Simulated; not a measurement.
The cell is COD entry 9008916, as deposited and not checked against the literature; nothing was relaxed. The listed cell was then made from it by scaling, straining or moving an atom.

An input for TeRh: DFT, PBEsol, all-electron LAPW, scalar-relativistic.

Command: `dft run input.yaml --threads 1 --pin off --max-ram 4096MiB --backend cpu --events-out ev --progress --plain --runs-dir out` The run took 7 min on 1 thread of Arm Neoverse V1, on a shared host, peak memory 2.8 GiB.

```yaml
crystal:
  lattice:
    - [3.9899994106, 0.0398999941, 0.0398999941]
    - [-1.9604452968, 3.4354908536, 0.0146044114]
    - [0.0566, 0.0566, 5.66]
  atoms:
    - { symbol: Te, position: [0.3333333333, 0.6666666667, 0.25] }
    - { symbol: Te, position: [0.6666666667, 0.3333333333, 0.75] }
    - { symbol: Rh, position: [0.0, 0.0, 0.0] }
    - { symbol: Rh, position: [0.0, 0.0, 0.5] }
kpoints:
  mp_grid: { grid: [10, 10, 6] }
  band_path:
    path:
      - [0.0, 0.0, 0.0]
      - [0.0, -0.5, 0.0]
      - [0.0, 0.0, 0.5]
      - [0.0, 0.0, 0.0]
      - [-0.5, 0.0, 0.0]
      - [-0.5, 0.5, -0.5]
      - [0.0, 0.0, 0.0]
      - [-0.5, 0.0, -0.5]
      - [-0.5, 0.5, 0.0]
    npoints: 5
scf:
  occupations: { method: fermi_dirac, width: 0.05 }
hamiltonian:
  xc: pbesol
  pseudopotentials: { kind: all_electron, lapw: { basis_error: 0.001 } }
output:
  forces: true
  stress: true
  eigenvalues: true
```

The results part of the log:

```
SCF 1 converged in 7 iterations: F = -629859.525324 eV  dr2 = 2.62e-8
NSCF: frozen V_eff on 41 k-points
SCF converged after 7 iterations
Free energy (F): -629859.525324 eV
Harris-Foulkes:  -629859.525324 eV  (|F-HF|=2.48e-8)
Internal energy: -629859.507326 eV  (E = F + TS)
E sigma→0 (E₀):  -629859.516325 eV
Entropy (-TS):   -0.017998 eV (-4.500 meV/atom)
Fermi energy:    19.076984 eV
--- Per-component energies (eV) ---
  E_band       = -7701.903977
  E_kinetic    = 661397.152824
  E_xc         = -16860.419201
  E_electrostatic = -1274396.240949  (all electrons and nuclei)
  E_smearing   = -0.017998  (= −TS)
  E_closure    = 0.000000  (closes the sum)
  E_atoms      = -629834.922126  (free atoms, spherical and without spin; not in F)
  Σ components = -629859.525324   (vs F -629859.525324, Δ=0.00e0)
  Basis errors (estimates in eV, not in F): energy 3.6e-4 per atom: plane waves 3.1e-4 (1.7e-4 summed), levels above the bands 2.5e-89, relativity 1.8e-8, radial functions 4.6e-5, core shells 3.7e-7; eigenvalues (radial functions only) 1.4e-6; not estimated: angular momenta, meshes, grids; target (lapw.basis_error) 1.0e-3; muffin-tin radii Rh 1.338 Å, Te 1.340 Å
--- Forces (eV/Å), atoms counted from 1 ---
  atom   1  Te     0.11580108    -0.00400322    -0.01274319
  atom   2  Te    -0.11580108     0.00400322     0.01274319
  atom   3  Rh     0.00000000     0.00000000     0.00000000
  atom   4  Rh     0.00000000     0.00000000     0.00000000
  max |Σ_I F_I| component: 0.00e0 eV/Å
--- Stress (GPa, compression-positive) ---
        0.709975      -0.972297      -0.660045
       -0.972297       0.683447      -0.653091
       -0.660045      -0.653091      -1.559782
  P = ⅓ Tr σ = -0.0555 GPa (-0.555 kbar)
--- Band table (eV; the first three rows and the last of 304) ---
  k-point 0: bands = ["-277.3017", "-277.2961", "-277.2867", "-277.2805", "-277.2565", "-277.2565", "-277.2373", "-277.2369", "-277.2317", "-277.2308", "-141.0965", "-141.0965", "-91.2095", "-91.2094", "-91.1978", "-91.1977", "-91.1974", "-91.1974", "-59.1790", "-59.1585", "-27.3279", "-27.1417", "-27.1376", "-27.1068", "-27.0906", "-27.0628", "-18.6555", "-18.6548", "-18.6455", "-18.6445", "-18.6438", "-18.6431", "-18.6412", "-18.6410", "-18.6346", "-18.6342", "4.9642", "7.5819", "11.9655", "13.5555", "13.5634", "14.8478", "15.8170", "15.9031", "16.3959", "16.4255", "17.7440", "17.7578", "18.0384", "18.1473", "19.5078", "19.9840", "21.5631", "22.1575", "22.1891", "23.6805", "24.4193", "24.7164", "27.6483", "28.1736", "28.1871", "28.9329"]
  k-point 1: bands = ["-277.3017", "-277.2961", "-277.2867", "-277.2805", "-277.2565", "-277.2565", "-277.2373", "-277.2369", "-277.2317", "-277.2308", "-141.0965", "-141.0965", "-91.2095", "-91.2094", "-91.1978", "-91.1977", "-91.1974", "-91.1974", "-59.1776", "-59.1598", "-27.3117", "-27.1408", "-27.1368", "-27.1146", "-27.0916", "-27.0723", "-18.6545", "-18.6537", "-18.6452", "-18.6442", "-18.6440", "-18.6428", "-18.6416", "-18.6414", "-18.6354", "-18.6352", "5.0794", "7.2728", "12.4216", "13.6671", "13.6761", "14.9581", "15.9041", "15.9717", "15.9887", "16.0023", "17.3776", "17.4261", "18.7646", "18.8431", "18.9088", "19.4119", "22.0051", "22.0422", "22.0530", "24.2511", "24.5816", "24.8678", "27.2492", "27.5913", "27.6654", "27.8514"]
  k-point 2: bands = ["-277.3017", "-277.2961", "-277.2867", "-277.2805", "-277.2565", "-277.2565", "-277.2373", "-277.2369", "-277.2317", "-277.2308", "-141.0965", "-141.0965", "-91.2094", "-91.2094", "-91.1978", "-91.1977", "-91.1974", "-91.1974", "-59.1739", "-59.1636", "-27.2676", "-27.1498", "-27.1390", "-27.1340", "-27.0936", "-27.0848", "-18.6517", "-18.6507", "-18.6455", "-18.6447", "-18.6435", "-18.6428", "-18.6422", "-18.6420", "-18.6377", "-18.6373", "5.4170", "6.6183", "13.4775", "13.9968", "14.0085", "15.1021", "15.2217", "15.2434", "16.1558", "16.2354", "16.9649", "17.0272", "17.9062", "18.4377", "19.7839", "19.8574", "21.5410", "21.5917", "22.9489", "24.8824", "25.0306", "25.2748", "26.4118", "26.4249", "26.6870", "27.3644"]
  k-point 303: bands = ["-277.3017", "-277.2961", "-277.2867", "-277.2805", "-277.2565", "-277.2565", "-277.2373", "-277.2369", "-277.2317", "-277.2308", "-141.0965", "-141.0965", "-91.2094", "-91.2094", "-91.1978", "-91.1977", "-91.1974", "-91.1974", "-59.1690", "-59.1680", "-27.2106", "-27.2041", "-27.1428", "-27.1367", "-27.0990", "-27.0911", "-18.6505", "-18.6501", "-18.6480", "-18.6474", "-18.6440", "-18.6432", "-18.6389", "-18.6383", "-18.6341", "-18.6327", "6.8819", "6.9146", "12.3593", "12.3607", "14.4075", "14.4382", "14.9979", "15.0191", "16.4923", "16.5093", "17.0883", "17.0945", "17.2608", "17.2993", "19.2957", "19.3046", "20.5868", "20.6155", "22.6688", "22.6975", "25.9875", "26.0791", "28.5932", "28.6367", "30.2163", "30.2796"]
```
